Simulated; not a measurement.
A 2-atom cell of LiH started from a crystallographic database with hydrogen sites as listed, relaxed with r2SCAN+rVV10, was run in a PAW code under altered settings. All numbers are computed, without spin polarisation but where a row says otherwise.

```xyz
2
Lattice="0.0000 1.9985 1.9985 1.9985 0.0000 1.9985 1.9985 1.9985 0.0000" Properties=species:S:1:pos:R:3 pbc="T T T"
Li    0.0000    0.0000    0.0000
H     1.9985    1.9985    1.9985
```

The base run's other keys:
```yaml
kpoints:
  mp_grid: { grid: [6, 6, 6] }
hamiltonian:
  xc: hse06
scf:
  occupations: { method: fixed }
  n_extra_bands: 4
```

It takes 10 iterations with 331 plane waves at 420 eV and 16 k points, and leaves a mean stress of -0.24 GPa. The gap over this mesh is 3.968 eV. It ran on 4 threads of Arm Neoverse N1 (shared host).

Outcomes, with energy and stress as changes against the base:
```csv
setting,outcome,ΔF (meV/atom),Δ mean stress (GPa),gap on the mesh (eV),iterations,wall time
"PBE hybrid, exx coeff 1.0, omega 0.2078 1/Å",converged,–,-1.6,7.256,15,4 s
"PBE hybrid, exx coeff 1.0, omega 0.3 1/Å",converged,–,-1.5,6.412,15,3.7 s
"PBE hybrid, exx coeff 0.15, unscreened",converged,–,+0.3,3.979,10,3.3 s
"PBE hybrid, exx coeff 1.0, omega 0.5 1/Å",converged,–,-1.4,5.109,14,4.6 s
"PBE hybrid, exx coeff 1.5, omega 0.2078 1/Å",refused,–,–,–,–,0.04 s
scf.occupations: methfessel_paxton 0.001,converged,0.0,0.0,3.968,10,3.7 s
```
A dash marks a value that wasn't obtained or can't be compared. Stress is positive in compression. The base took 4 s.

- PBE hybrid, exx coeff 1.0, omega 0.2078 1/Å. That is 100 % exact exchange, screened with ω = 0.2078 1/Å, against HSE06's 25 % screened at 0.208 1/Å. The mean stress moves by -1.6 GPa and the gap on the mesh by +3.287 eV (to 7.256). Totals of different functionals aren't comparable.
- PBE hybrid, exx coeff 1.0, omega 0.3 1/Å. That is 100 % exact exchange, screened with ω = 0.3 1/Å, against HSE06's 25 % screened at 0.208 1/Å. The mean stress moves by -1.5 GPa and the gap on the mesh by +2.444 eV (to 6.412). Totals of different functionals aren't comparable.
- PBE hybrid, exx coeff 0.15, unscreened. That is 15 % exact exchange, at all ranges, against HSE06's 25 % screened at 0.208 1/Å. The mean stress moves by +0.3 GPa and the gap on the mesh by +0.011 eV (to 3.979). Totals of different functionals aren't comparable.
- PBE hybrid, exx coeff 1.0, omega 0.5 1/Å. That is 100 % exact exchange, screened with ω = 0.5 1/Å, against HSE06's 25 % screened at 0.208 1/Å. The mean stress moves by -1.4 GPa and the gap on the mesh by +1.141 eV (to 5.109). Totals of different functionals aren't comparable.
- PBE hybrid, exx coeff 1.5, omega 0.2078 1/Å. It is rejected at once. Error: invalid value for `hamiltonian.xc.exx.coeff`: must be finite and in (0, 1]; got 1.5

Within 1 meV an atom, 0.1 GPa and 0.005 eV of the base stay: scf.occupations: methfessel_paxton 0.001.

The stress of a hybrid is loosely converged in these runs.

The meshes of the hybrids are coarse, so their gaps aren't converged to the digits shown.
